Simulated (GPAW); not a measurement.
# ZnSe (Stilleite) (F-43m) in GPAW: notebook

One crystal, ZnSe (Stilleite), is run at these levels: PBEsol+D4, AM05; tasks: relaxation of cell and atoms, electron localisation function.

Program: GPAW 26.7.0. These are calculated values, not measurements. Logs are shortened: lines on timing, memory, paths and dates and some standing lists are left out, and cuts for length are marked. The log counts tension as positive stress, the text compression.

**The experiment to reproduce.**

“Alloy Disordering Effects on the Thermal Conductivity and Energy Gap Temperature Dependence of Cd1−xZnxSe Ternary Crystals Grown by the Bridgman Method”, 2023, pmc:10253836 reports, for a bulk crystal of ZnSe at 300 K: band gap 2.695 ± 0.003 eV (an exciton energy, a little under the gap).

The results are compared with them further down.

## (1) The crystal as given

The structure is cubic, space group F-43m (No. 216). Conventional cell: a = 5.668 Å, b = 5.668 Å, c = 5.668 Å, α = 90.00°, β = 90.00°, γ = 90.00°. Around Se (site symmetry -43m) lie 4 Zn at 2.45 Å. Around Zn (site symmetry -43m) lie 4 Se at 2.45 Å.

## (2) Relaxation of cell and atoms, PBEsol+D4

The input, run.py:

```python
from ase import Atoms
from ase.calculators.mixing import SumCalculator
from ase.filters import FrechetCellFilter
from ase.io import write
from ase.optimize import BFGS
from dftd4.ase import DFTD4
from gpaw import GPAW, PW, setup_paths

setup_paths.insert(0, '.')

atoms = Atoms(['Se', 'Zn'],
              cell=[[0.0, 2.8338, 2.8338],
                    [2.8338, 0.0, 2.8338],
                    [2.8338, 2.8338, 0.0]],
              scaled_positions=[[0.75, 0.75, 0.75],
                                [0.0, 0.0, 0.0]],
              pbc=True)

calc = GPAW(mode=PW(600),
            xc='PBEsol',
            kpts={'size': (8, 8, 8), 'gamma': True},
            occupations={'name': 'fermi-dirac', 'width': 0.05},
            nbands=18,
            convergence={'density': 1e-05, 'forces': 0.0001},
            maxiter=150,
            txt='gpaw.txt')
atoms.calc = SumCalculator([calc, DFTD4(method='pbesol')])
opt = BFGS(FrechetCellFilter(atoms), trajectory='relax.traj', logfile='-')
done = opt.run(fmax=0.02, steps=60)
calc.write('gs.gpw')
write('result.traj', atoms)
print('Converged:', done)
print('Cell:', atoms.cell.cellpar().round(4))
print('Volume:', round(atoms.get_volume(), 4))
print(atoms.get_scaled_positions().round(5))
```

Potentials or basis: PAW data sets generated in the run's folder for this functional, pw.

The run is started by

```console
$ gpaw-setup -f PBEsol Se Zn
$ OMP_NUM_THREADS=1 python run.py
```

gpaw.txt:

```text
__  _  _
 | _ |_)|_||  |
 |__||  | ||/\| - 26.7.0

Input parameters:
  mode=PW(ecut=600.0),
  convergence={'density': 1e-05, 'forces': 0.0001},
  kpts=MonkhorstPack(size=(8, 8, 8), gamma=True),
  maxiter=150,
  nbands=18,
  occupations=Occupations(name='fermi-dirac', width=0.05),
  xc=XC(name='PBEsol')

Diagonalizing LCAO Hamiltonian
Converting LCAO to pw mode

                    Se

       Zn

Atoms  # Å, Bohr magnetons
|   | symbol |        x |        y |        z |    initial magnetic moments |
|---|--------|----------|----------|----------|-----------------------------|
| 0 |     Se | 4.250700 | 4.250700 | 4.250700 | ( 0.0000,  0.0000,  0.0000) |
| 1 |     Zn | 0.000000 | 0.000000 | 0.000000 | ( 0.0000,  0.0000,  0.0000) |

Unit cell  # Å
| periodic |        x |        y |        z |  lengths |    angles |
|----------|----------|----------|----------|----------|-----------|
|      yes | 0.000000 | 2.833800 | 2.833800 | 4.007598 | 60.000000 |
|      yes | 2.833800 | 0.000000 | 2.833800 | 4.007598 | 60.000000 |
|      yes | 2.833800 | 2.833800 | 0.000000 | 4.007598 | 60.000000 |

Number of symmetries: 24
Symmetry operations  # r_c * U_cc + t_c -> r_c
|    | kind |            matrix            |
|----|------|------------------------------|
|  0 |  E   |  1, 0, 0,  0, 1, 0,  0, 0, 1 |
|  1 |  σ   |  1, 0, 0,  0, 0, 1,  0, 1, 0 |
|  2 |  σ   |  1, 0,-1,  0, 1,-1,  0, 0,-1 |
|  3 |  C3  |  1, 0,-1,  0, 0,-1,  0, 1,-1 |
|  4 |  C3  |  1,-1, 0,  0,-1, 1,  0,-1, 0 |
|  5 |  σ   |  1,-1, 0,  0,-1, 0,  0,-1, 1 |
|  6 |  σ   |  0, 1, 0,  1, 0, 0,  0, 0, 1 |
|  7 |  C3  |  0, 1, 0,  0, 0, 1,  1, 0, 0 |
|  8 |  C2  |  0, 1,-1,  1, 0,-1,  0, 0,-1 |
|  9 |  S4  |  0, 1,-1,  0, 0,-1,  1, 0,-1 |
| 10 |  C3  |  0, 0, 1,  1, 0, 0,  0, 1, 0 |
| 11 |  σ   |  0, 0, 1,  0, 1, 0,  1, 0, 0 |
| 12 |  S4  |  0, 0,-1,  1, 0,-1,  0, 1,-1 |
| 13 |  C3  |  0, 0,-1,  0, 1,-1,  1, 0,-1 |
| 14 |  S4  |  0,-1, 1,  1,-1, 0,  0,-1, 0 |
| 15 |  C2  |  0,-1, 1,  0,-1, 0,  1,-1, 0 |
| 16 |  C3  |  0,-1, 0,  1,-1, 0,  0,-1, 1 |
| 17 |  S4  |  0,-1, 0,  0,-1, 1,  1,-1, 0 |
| 18 |  S4  | -1, 1, 0, -1, 0, 1, -1, 0, 0 |
| 19 |  C3  | -1, 1, 0, -1, 0, 0, -1, 0, 1 |
| 20 |  C3  | -1, 0, 1, -1, 1, 0, -1, 0, 0 |
| 21 |  S4  | -1, 0, 1, -1, 0, 0, -1, 1, 0 |
| 22 |  σ   | -1, 0, 0, -1, 1, 0, -1, 0, 1 |
| 23 |  C2  | -1, 0, 0, -1, 0, 1, -1, 1, 0 |

BZ-sampling:
  Number of BZ points: 512
  Number of IBZ points: 29

  Monkhorst-Pack size: [8, 8, 8]
  Monkhorst-Pack shift: [0.0625, 0.0625, 0.0625]
[... 158 lines left out ...]
Fermi level: 4.363
Eigenvalues  # (at kpt = [0.000, 0.000, 0.000])
| band index |      eig [eV] | occ [0-2] |
|------------|---------------|-----------|
|          0 |        -9.532 |     2.000 |
|          1 |        -2.794 |     2.000 |
|          2 |        -2.794 |     2.000 |
|          3 |        -2.794 |     2.000 |
|          4 |        -2.429 |     2.000 |
|          5 |        -2.429 |     2.000 |
[... 10 lines left out ...]
|         16 |        16.663 |     0.000 |
|         17 |        16.663 |     0.000 |

Gap: 1.177 eV
Transition (v -> c):
  (s=0, k=0, n=8, [0.00, 0.00, 0.00]) -> (s=0, k=0, n=9, [0.00, 0.00, 0.00])
No difference between direct/indirect transitions

Stress tensor  # eV/Ang^3
|         x |        y |         z |
|-----------|----------|-----------|
|  0.007191 | 0.000000 | -0.000000 |
|  0.000000 | 0.007191 |  0.000000 |
| -0.000000 | 0.000000 |  0.007191 |

Forces  # eV/Ang
|       x |        y |        z |
|---------|----------|----------|
| 0.00000 |  0.00000 | -0.00000 |  # Se   0
| 0.00000 | -0.00000 | -0.00000 |  # Zn   1

Diagonalizing LCAO Hamiltonian
Converting LCAO to pw mode

                    Se

       Zn

Atoms  # Å, Bohr magnetons
|   | symbol |         x |         y |         z |    initial magnetic moments |
|---|--------|-----------|-----------|-----------|-----------------------------|
| 0 |     Se |  4.240539 |  4.240539 |  4.240539 | ( 0.0000,  0.0000,  0.0000) |
| 1 |     Zn | -0.000000 | -0.000000 | -0.000000 | ( 0.0000,  0.0000,  0.0000) |

Unit cell  # Å
| periodic |        x |        y |        z |  lengths |    angles |
|----------|----------|----------|----------|----------|-----------|
|      yes | 0.000000 | 2.827026 | 2.827026 | 3.998019 | 59.999999 |
|      yes | 2.827026 | 0.000000 | 2.827026 | 3.998019 | 59.999999 |
|      yes | 2.827026 | 2.827026 | 0.000000 | 3.998019 | 59.999999 |

Number of symmetries: 6
Symmetry operations  # r_c * U_cc + t_c -> r_c
|   | kind |            matrix            |
|---|------|------------------------------|
| 0 |  E   |  1, 0, 0,  0, 1, 0,  0, 0, 1 |
| 1 |  σ   |  1, 0, 0,  0, 0, 1,  0, 1, 0 |
| 2 |  σ   |  0, 1, 0,  1, 0, 0,  0, 0, 1 |
| 3 |  C3  |  0, 1, 0,  0, 0, 1,  1, 0, 0 |
| 4 |  C3  |  0, 0, 1,  1, 0, 0,  0, 1, 0 |
| 5 |  σ   |  0, 0, 1,  0, 1, 0,  1, 0, 0 |

BZ-sampling:
  Number of BZ points: 512
  Number of IBZ points: 65

  Monkhorst-Pack size: [8, 8, 8]
  Monkhorst-Pack shift: [0.0625, 0.0625, 0.0625]

K-points  # in reciprocal-cell coordinates
|     |                                coordinates |     weight |
|-----|--------------------------------------------|------------|
|   0 | (  0.00000000,   0.00000000,   0.00000000) | 0.00195312 |
|   1 | (  0.12500000,   0.00000000,  -0.12500000) | 0.01171875 |
|   2 | (  0.12500000,   0.00000000,   0.00000000) | 0.01171875 |
|   3 | (  0.12500000,   0.12500000,  -0.12500000) | 0.01171875 |
|   4 | (  0.12500000,   0.12500000,   0.00000000) | 0.01171875 |
|   5 | (  0.12500000,   0.12500000,   0.12500000) | 0.00390625 |
|   6 | (  0.25000000,  -0.12500000,  -0.12500000) | 0.01171875 |
|   7 | (  0.25000000,   0.00000000,  -0.25000000) | 0.01171875 |
|   8 | (  0.25000000,   0.00000000,  -0.12500000) | 0.02343750 |
|   9 | (  0.25000000,   0.00000000,   0.00000000) | 0.01171875 |
| ... |                                            |            |
|  64 | (  0.50000000,   0.50000000,   0.50000000) | 0.00195312 |

Plane wave coefficients: 1540
Cutoff: 600.0 eV
[... 139 lines left out ...]
Fermi level: 4.455
Eigenvalues  # (at kpt = [0.000, 0.000, 0.000])
| band index |      eig [eV] | occ [0-2] |
|------------|---------------|-----------|
|          0 |        -9.501 |     2.000 |
|          1 |        -2.743 |     2.000 |
|          2 |        -2.743 |     2.000 |
|          3 |        -2.743 |     2.000 |
|          4 |        -2.371 |     2.000 |
|          5 |        -2.371 |     2.000 |
[... 10 lines left out ...]
|         16 |        16.757 |     0.000 |
|         17 |        16.757 |     0.000 |

Gap: 1.205 eV
Transition (v -> c):
  (s=0, k=0, n=8, [0.00, 0.00, 0.00]) -> (s=0, k=0, n=9, [0.00, 0.00, 0.00])
No difference between direct/indirect transitions

Stress tensor  # eV/Ang^3
|         x |         y |         z |
|-----------|-----------|-----------|
|  0.004447 | -0.000000 | -0.000000 |
| -0.000000 |  0.004447 | -0.000000 |
| -0.000000 | -0.000000 |  0.004447 |

Forces  # eV/Ang
|        x |        y |        z |
|----------|----------|----------|
|  0.00000 |  0.00000 |  0.00000 |  # Se   0
| -0.00000 | -0.00000 | -0.00000 |  # Zn   1

Interpolating wave functions to new cell

                    Se

       Zn

Atoms  # Å, Bohr magnetons
|   | symbol |         x |         y |         z |    initial magnetic moments |
|---|--------|-----------|-----------|-----------|-----------------------------|
| 0 |     Se |  4.196135 |  4.196135 |  4.196135 | ( 0.0000,  0.0000,  0.0000) |
| 1 |     Zn | -0.000000 | -0.000000 | -0.000000 | ( 0.0000,  0.0000,  0.0000) |

Unit cell  # Å
| periodic |        x |        y |        z |  lengths |    angles |
|----------|----------|----------|----------|----------|-----------|
|      yes | 0.000001 | 2.797423 | 2.797423 | 3.956154 | 59.999986 |
|      yes | 2.797423 | 0.000001 | 2.797423 | 3.956154 | 59.999986 |
|      yes | 2.797423 | 2.797423 | 0.000001 | 3.956154 | 59.999986 |

Number of symmetries: 6
Symmetry operations  # r_c * U_cc + t_c -> r_c
|   | kind |            matrix            |
|---|------|------------------------------|
| 0 |  E   |  1, 0, 0,  0, 1, 0,  0, 0, 1 |
| 1 |  σ   |  1, 0, 0,  0, 0, 1,  0, 1, 0 |
| 2 |  σ   |  0, 1, 0,  1, 0, 0,  0, 0, 1 |
| 3 |  C3  |  0, 1, 0,  0, 0, 1,  1, 0, 0 |
| 4 |  C3  |  0, 0, 1,  1, 0, 0,  0, 1, 0 |
| 5 |  σ   |  0, 0, 1,  0, 1, 0,  1, 0, 0 |

BZ-sampling:
  Number of BZ points: 512
  Number of IBZ points: 65

  Monkhorst-Pack size: [8, 8, 8]
  Monkhorst-Pack shift: [0.0625, 0.0625, 0.0625]

K-points  # in reciprocal-cell coordinates
|     |                                coordinates |     weight |
|-----|--------------------------------------------|------------|
|   0 | (  0.00000000,   0.00000000,   0.00000000) | 0.00195312 |
|   1 | (  0.12500000,   0.00000000,  -0.12500000) | 0.01171875 |
|   2 | (  0.12500000,   0.00000000,   0.00000000) | 0.01171875 |
|   3 | (  0.12500000,   0.12500000,  -0.12500000) | 0.01171875 |
|   4 | (  0.12500000,   0.12500000,   0.00000000) | 0.01171875 |
|   5 | (  0.12500000,   0.12500000,   0.12500000) | 0.00390625 |
|   6 | (  0.25000000,  -0.12500000,  -0.12500000) | 0.01171875 |
|   7 | (  0.25000000,   0.00000000,  -0.25000000) | 0.01171875 |
|   8 | (  0.25000000,   0.00000000,  -0.12500000) | 0.02343750 |
|   9 | (  0.25000000,   0.00000000,   0.00000000) | 0.01171875 |
| ... |                                            |            |
|  64 | (  0.50000000,   0.50000000,   0.50000000) | 0.00195312 |

Plane wave coefficients: 1476
Cutoff: 600.0 eV
[... 97 lines left out ...]
xc functional:
  name: PBEsol with 2 nearest neighbor stencil

convergence criteria:
- Maximum integral of absolute [dens]ity change: 1e-05 electrons / valence electron
- Maximum change in the atomic [forces] across last 2 cycles: 0.0001 eV/Ang OR
Maximum error relative to the maximum force is below inf
- Maximum [total energy] change in last 3 cyles: 0.0005 eV / valence electron
- Maximum integral of absolute [eigenst]ate change: 4e-08 eV^2 / valence electron
maximum number of iterations: 150

SCF iterations
|iter     | |      energy | eigst |  dens |force |
|---------|-|-------------|-------|-------|------|
|iter:   1| |   -6.881676 | -0.85 |       |      |
|iter:   2| |   -6.875428 | -2.88 | -1.75 |      |
|iter:   3| |   -6.845669 | -2.91 | -1.79 |      |
|iter:   4| |   -6.844507 | -3.86 | -2.50 |      |
|iter:   5| |   -6.844424c| -5.04 | -2.97 |      |
|iter:   6| |   -6.844425c| -5.83 | -3.64 |      |
|iter:   7| |   -6.844426c| -6.80 | -4.09 |      |
|iter:   8| |   -6.844426c| -7.94c| -4.75 |      |
|iter:   9| |   -6.844426c| -8.70c| -5.22c|      |
|iter:  10| |   -6.844426c| -9.57c| -6.37c|-6.39c|

Converged in 10 steps
Energy contributions relative to reference atoms: (reference = -114881.077215)

Energy contributions:
  Kinetic:          12.456385
  Coulomb:         -10.412902
  Zero:             -0.044936
  External:          0.000000
  Xc:               -8.842973
  Entropy:          -0.000000
  Spinorbit:         0.000000
  ----------------------------
  Free energy:      -6.844426
  Extrapolated:     -6.844426

dipole moment: (14.377058, 14.377058, 14.377058)  # |e|*Ang

Fermi level: 4.867
Eigenvalues  # (at kpt = [0.000, 0.000, 0.000])
| band index |      eig [eV] | occ [0-2] |
|------------|---------------|-----------|
|          0 |        -9.361 |     2.000 |
|          1 |        -2.516 |     2.000 |
|          2 |        -2.516 |     2.000 |
|          3 |        -2.516 |     2.000 |
|          4 |        -2.116 |     2.000 |
|          5 |        -2.116 |     2.000 |
[... 10 lines left out ...]
|         16 |        17.179 |     0.000 |
|         17 |        17.179 |     0.000 |

Gap: 1.332 eV
Transition (v -> c):
  (s=0, k=0, n=8, [0.00, 0.00, 0.00]) -> (s=0, k=0, n=9, [0.00, 0.00, 0.00])
No difference between direct/indirect transitions

Stress tensor  # eV/Ang^3
|         x |         y |         z |
|-----------|-----------|-----------|
| -0.008748 | -0.000000 | -0.000000 |
| -0.000000 | -0.008748 | -0.000000 |
| -0.000000 | -0.000000 | -0.008748 |

Forces  # eV/Ang
|        x |        y |        z |
|----------|----------|----------|
|  0.00000 |  0.00000 |  0.00000 |  # Se   0
| -0.00000 | -0.00000 | -0.00000 |  # Zn   1

# Writing to gs.gpw (mode='')
```

Wall time 97 s (1 thread of Intel Xeon Platinum 8259CL at 2.50GHz (Skylake/Cascade Lake), shared host); peak memory 0.24 GiB.

What came out:

| Quantity | Value |
| --- | --- |
| Free energy | -7.2237 eV |
| Relaxed volume | 21.89 Å³/atom |
| Relaxed cell | a = 3.956 Å, b = 3.956 Å, c = 3.956 Å, α = 60.00°, β = 60.00°, γ = 60.00° |
| Space group after relaxing (to 0.05 Å) | F-43m (No. 216) |
| Energy gained by relaxing | 6.2 meV/atom |
| Ionic steps | 3 |
| Pressure after relaxing | 0.1 GPa |
| Band gap on the k mesh | 1.33 eV, direct |
| Dispersion energy per atom | -0.190 eV |

The path:
| step | energy change (eV) | largest force (eV/Å) | pressure (GPa) | volume (Å³) |
| --- | --- | --- | --- | --- |
| 1 | 0.0000 | 0.0000 | -2.36 | 45.51 |
| 2 | -0.0043 | 0.0000 | -1.94 | 45.19 |
| 3 | -0.0125 | 0.0000 | 0.10 | 43.78 |

Final structure:
```yaml
crystal:
  lattice:
    - [0.00000, 2.79742, 2.79742]
    - [2.79742, 0.00000, 2.79742]
    - [2.79742, 2.79742, 0.00000]
  atoms:
    - { symbol: Se, position: [0.75000, 0.75000, 0.75000] }
    - { symbol: Zn, position: [0.00000, 0.00000, 0.00000] }
```

Caveat: the real-space grid changes only in steps as the cell moves. As with any semilocal functional, this PBEsol gap is likely too small.

(Part 1 of 2 ends here.)
